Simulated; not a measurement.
## Two inputs for KAlH4

Cell: a COD entry (perhaps calculated rather than measured), taken as it stands.

Space group Pnma (No. 62); a = 9.0090, b = 5.7670, c = 7.3990 Å.

| site | Wyckoff | site symmetry | x | y | z |
| --- | --- | --- | --- | --- | --- |
| K | 4c | .m. | 0.1778 | 0.2500 | 0.1621 |
| Al | 4c | .m. | 0.5663 | 0.2500 | 0.8184 |
| H9 | 8d | 1 | 0.4194 | 0.9810 | 0.3127 |
| H17 | 4c | .m. | 0.7055 | 0.2500 | 0.9623 |
| H21 | 4c | .m. | 0.4034 | 0.2500 | 0.9184 |

One atom of each set is listed.

Reference run. Method: Kohn–Sham DFT, PBE, plane waves and PAW, scalar-relativistic, 420 eV cutoff, Γ-centred 3×5×4 k-points, Fermi–Dirac smearing 0.02 eV.

Question: The input is changed as follows: `scf.mixing.algorithm`: not typed → msr1; `scf.mixing.beta`: not typed → 0.05; `basis.ecutwfc`: not typed → 300 eV. What happens to V_zz (10²¹ V/m²) and η?

Answer: 

| site | V_zz reference | η reference | V_zz changed | η changed |
| --- | --- | --- | --- | --- |
| K | 0.54 | 0.78 | 0.53 | 0.79 |
| Al | -0.49 | 0.40 | -0.49 | 0.40 |
| H9 | 0.79 | 0.04 | 0.83 | 0.03 |
| H17 | 0.83 | 0.03 | 0.88 | 0.04 |
| H21 | 0.92 | 0.01 | 0.96 | 0.01 |

The largest change of V_zz is on H17, from 0.83 to 0.88. In per cent, |V_zz| changes by -1 on K, +4 to +5 on H (all sites that start above 0.5). SCF iterations: 6 and 8. New warnings: cutoff below recommended. In the changed run the cutoff of 300 eV lies below the one recommended for these PAW files, yet the gradients stay close to the reference.

Of two timed runs behind this (inputs of 24 atoms), the shorter took 24 s of wall time and the longer 36 s, on one thread of Arm Neoverse V1. Launch command: `dft run input.yaml --threads 1 --pin off --max-ram 2560MiB --backend cpu --events-out ev --progress --plain --runs-dir out`. The hosts were shared, and the program was a development build.
